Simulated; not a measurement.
Runs of the program on ScF3. Symmetry: Pm-3m, No. 221, cubic system. The conventional cell has a = 4.012 Å, b = 4.012 Å, c = 4.012 Å, α = 90.00°, β = 90.00°, γ = 90.00°. Sc (site symmetry m-3m) is surrounded by 6 F at 2.01 Å. F (site symmetry 4/mmm) has 2 Sc at 2.01 Å as nearest neighbours.

| task | level | cell | k mesh | cutoff (eV) | points for each segment of the path | gap on the mesh (eV) | pressure (GPa) | V0 of scaled cells (Å³/atom) | relaxed volume (Å³/atom) | B0 (GPa) |
| --- | --- | --- | --- | --- | --- | --- | --- | --- | --- | --- |
| relaxation of cell and atoms | BLYP+D3(BJ) | relaxed | 7 × 7 × 7 | 420 | - | 6.21 | 0.0 | - | 16.68 | - |
| equation of state | r2SCAN+D4 | as given | 7 × 7 × 7 | 500 | - | - | - | 16.30 | - | 99 |
| relaxation of cell and atoms | revPBE0 | relaxed | 4 × 4 × 4 | 420 | - | 9.53 | 0.0 | - | (c) | - |
| relaxation of cell and atoms | PBEsol+D3(BJ) | relaxed | 7 × 7 × 7 | 420 | - | (b) | 0.0 | - | (a) | - |
| band structure | r2SCANh | as given | 4 × 4 × 4 | 500 | 4 | 8.29 | - | - | - | - |
| equation of state | BLYP+D4 | as given | 7 × 7 × 7 | 420 | - | - | - | 16.71 | - | 92 |
| band structure | HSE03 | as given | 4 × 4 × 4 | 420 | 4 | 8.56 | - | - | - | - |
| relaxation of cell and atoms | LDA | relaxed | 7 × 7 × 7 | 420 | - | 6.39 | 0.0 | - | 15.68 | - |

Alike in all rows: potentials or basis built-in PAW; no spin polarisation; smearing fermi-dirac 0.05 eV.

Fill in the values left out.

(a) 16.11; (b) 6.34; (c) 16.70.

Caveats: the PAW data sets come from PBE, with cores solved anew for the run's functional, which leaves a small shift of forces and pressure; the plane-wave basis is chosen anew once the cell has moved, so the energies of steps on either side of that aren't comparable (some runs); the potentials were made for another functional, which shifts forces and pressure (some runs); odd divisions of the mesh miss points on the zone boundary, where band edges often lie, so the gap on the mesh can be too wide (some runs).

A k mesh can miss the band edges.

Not every run made on this cell is shown here.

Run times: 8 timed runs behind this (inputs of 4 atoms) took 3.1 s to 5.9 min of wall time each (median 12 s), on 2 threads of various AMD EPYC, Arm Neoverse and Intel Xeon processors. Of these: PBEsol+D3(BJ) cell relaxation, 3.1 s; BLYP+D3(BJ) cell relaxation, 4.5 s; LDA cell relaxation, 8.3 s; r2SCAN+D4 equation of state, 16 s; r2SCANh band structure, 2.2 min; HSE03 band structure, 5.9 min. Launch command of the longest: `dft run input.yaml --threads 2 --pin off --max-ram 5632MiB --backend cpu --events-out ev --progress --plain --runs-dir out`. The times give a sense of scale, and aren't a controlled comparison. The hosts were shared, and the program was a development build.
